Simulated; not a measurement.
I need a relaxation driven by ASE of SnSe, space group P4/nmm. Use the Python package of the program (0.2.0). Level of theory (first run): PBEsol, PAW, the default cutoff (420 eV here), 4×4×2 k-points, fixed occupations.

```
CELL_PARAMETERS angstrom
4.28533 0.00000 0.00000
0.00000 4.28533 0.00000
0.00000 0.00000 10.99069
ATOMIC_POSITIONS crystal
Sn 0.50000 0.00000 0.37223
Sn 0.00000 0.50000 0.62777
Se 0.50000 0.00000 0.61604
Se 0.00000 0.50000 0.38396
```

Script `ase_relax_snse.py`:
```python
"""Relax SnSe with an ASE optimiser on forces."""

import warnings

import dft as az
from ase import Atoms
from ase.calculators.calculator import Calculator, all_changes
from ase.optimize import BFGSLineSearch
import numpy as np


class DftEngine(Calculator):
    implemented_properties = ["energy", "free_energy", "forces"]

    def calculate(self, atoms=None, properties=("energy",), system_changes=all_changes):
        super().calculate(atoms, properties, system_changes)
        bare = self.atoms.copy()
        bare.set_constraint()
        bare.set_momenta(None)
        job = (
            az.Crystal.from_ase(bare).calculation()
            .occupations("Fixed")
            .kpoints(4, 4, 2)
            .functional("PBEsol")
            .scf(max_iterations=80, extra_bands=6)
            .forces()
        )
        report = job.run(threads=1, backend="cpu").report
        self.results["free_energy"] = report["lagrangian_ev"]
        self.results["energy"] = report.get("lagrangian_sigma0_ev", report["lagrangian_ev"])
        self.results["forces"] = np.array(report["forces_ev_ang"])


def main() -> None:
    warnings.simplefilter("ignore")
    atoms = Atoms(
        ["Sn", "Sn", "Se", "Se"],
        cell=[(4.28533, 0.0, 0.0), (0.0, 4.28533, 0.0), (0.0, 0.0, 10.99069)],
        scaled_positions=[
            (0.5, 0.0, 0.37223),
            (0.0, 0.5, 0.62777),
            (0.5, 0.0, 0.61604),
            (0.0, 0.5, 0.38396),
        ],
        pbc=True,
    )
    atoms.rattle(0.1, seed=14)
    atoms.calc = DftEngine()
    before = atoms.get_potential_energy(), atoms.get_volume()
    optimiser = BFGSLineSearch(atoms, logfile=None)


    def tell():
        fmax = np.linalg.norm(atoms.get_forces(), axis=1).max()
        print(f"step {optimiser.nsteps:2d}  E = {atoms.get_potential_energy():.5f} eV  fmax = {fmax:.4f}  V = {atoms.get_volume():.3f} A^3")


    optimiser.attach(tell)
    met = optimiser.run(fmax=0.02, steps=12)
    print("threshold met:", bool(met), " energy gained:", round(before[0] - atoms.get_potential_energy(), 5), "eV")
    print("cell lengths and angles:", np.round(atoms.cell.cellpar(), 3))
    print(np.round(atoms.get_scaled_positions(), 4))


if __name__ == "__main__":
    main()
```

```console
$ python ase_relax_snse.py
step  0  E = -22749.29551 eV  fmax = 0.6669  V = 201.834 A^3
step  1  E = -22749.34256 eV  fmax = 0.2890  V = 201.834 A^3
step  2  E = -22749.36360 eV  fmax = 0.1685  V = 201.834 A^3
step  3  E = -22749.37120 eV  fmax = 0.0881  V = 201.834 A^3
step  4  E = -22749.37696 eV  fmax = 0.1293  V = 201.834 A^3
step  5  E = -22749.38318 eV  fmax = 0.0356  V = 201.834 A^3
step  6  E = -22749.38354 eV  fmax = 0.0263  V = 201.834 A^3
step  7  E = -22749.38389 eV  fmax = 0.0188  V = 201.834 A^3
threshold met: True  energy gained: 0.08838 eV
cell lengths and angles: [ 4.285  4.285 10.991 90.    90.    90.   ]
[[0.5175 0.9791 0.3783]
 [0.0165 0.477  0.6207]
 [0.4948 0.9987 0.6209]
 [0.996  0.5008 0.378 ]]
```

The settings weren't tested for convergence. The cell holds layers, chains or clusters in vacuum, no bulk phase. Points of the mesh across the vacuum add cost only. This cell is a computed structure, which may not be the phase found in nature. Finished in 100 s on 1 thread of Arm Neoverse V1, with other jobs on the host, peak memory 0.54 GiB.
